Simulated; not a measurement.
**Bands of NaI**

```xyz
2
Lattice="0.0000 3.2364 3.2364 3.2364 0.0000 3.2364 3.2364 3.2364 0.0000" Properties=species:S:1:pos:R:3 pbc="T T T"
Na    0.0000    0.0000    0.0000
I     3.2364    3.2364    3.2364
```

Atoms are numbered in the order listed.

Conventional cell: a = 6.473 Å, b = 6.473 Å, c = 6.473 Å, α = 90.00°, β = 90.00°, γ = 90.00°. Na (atom 1) is surrounded by 6 I at 3.24 Å. Around I (atom 2) lie 6 Na at 3.24 Å.

The cell is COD entry 9008681, as deposited and not checked against the literature; nothing was relaxed.

No spin–orbit coupling, which matters for the heavy atoms here.

All numbers below come from DFT, PBE, all-electron LAPW, scalar-relativistic.

Settings: a Γ-centred 8×8×8 k mesh, Fermi–Dirac smearing of 0.02 eV, basis error target 1 meV/atom, no spin polarisation.

Points in fractions of the reciprocal vectors of this cell: Γ (0, 0, 0), X (0.5, 0, 0.5), U (0.625, 0.25, 0.625), K (0.375, 0.375, 0.75), L (0.5, 0.5, 0.5), W (0.5, 0.25, 0.75). The path joins them by straight lines in the order Γ–X–U–K–Γ–L–W–X; legs that retrace an earlier one aren't tabulated. Energies are in eV from the top of the valence band.

(1) List the levels at X between -8 and 6 eV.

(2) List the levels at L between -8 and 6 eV.

(3) List the levels at W between -8 and 6 eV.

(4) What is the band gap?

Results:

(1) -1.90, -0.74 (×2), 4.50, 5.57.

(2) -2.18, -0.28 (×2), 5.10.

(3) -1.40 (×2), -0.93, 5.83.

(4) 3.64 eV, direct at Γ.

Cost: the run behind this (2 atoms in its input) needed 5.8 s of wall time on one thread (processor not recorded). The program was a development build.
